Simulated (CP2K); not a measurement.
## LaAg under changes of volume

One of the cells (26.579 Å³/atom); the others are scaled copies at fixed shape and fractional positions:

```
La Ag
1.0
     3.76000    0.00000    0.00000
     0.00000    3.76000    0.00000
     0.00000    0.00000    3.76000
La Ag
1 1
Direct
  0.50000 0.50000 0.50000
  0.00000 0.00000 0.00000
```

- Program: CP2K 2026.2
- Functional: r2SCAN
- Potentials or basis: POTENTIAL_UZH La GTH-SCAN-q11, Ag GTH-SCAN-q11; TZVP-MOLOPT-SR-GTH, TZVP-MOLOPT-SCAN-GTH basis
- Density cutoff: 9184 eV
- k mesh: 7 × 7 × 7
- Occupations: fermi-dirac, width 0.05 eV
- Spin: no spin polarisation

```tsv
volume (Å³/atom)	energy over the lowest point (meV/atom)	pressure (GPa)
24.984	?	?
25.516	27.57	4.9
26.047	14.09	3.4
26.579	5.31	2.0
27.110	0.75	0.8
27.642	0.00	-0.3
28.173	2.69	-1.3
```

Task: What does the run at 24.984 Å³/atom give?

Result: Energy over the lowest point 46.29 meV/atom; pressure 6.5 GPa.

Worked out: A Birch-Murnaghan fit of order 3 (a polynomial in V^(-2/3)) to the other rows has its minimum at 27.49 Å³/atom with B0 = V·E''(V) = 55 GPa and B' = 4.4. It gives 46.29 meV/atom at 24.984 Å³/atom, against the run's 46.29, and -dE/dV = 6.5 GPa, against 6.5.

Energies are extrapolated to zero smearing.

Caveats: the basis of atomic orbitals isn't converged, which shifts pressures, moduli and gaps.

Run times: 7 timed runs behind this (r2SCAN single point; inputs of 2 atoms) took 2.9 to 4.2 min of wall time each (median 3.6 min), on one thread of Arm Neoverse V2. Launch command: `OMP_NUM_THREADS=1 cp2k.psmp -i laag_eos.inp -o laag_eos.out`. The hosts were shared with other jobs, which can slow a run.
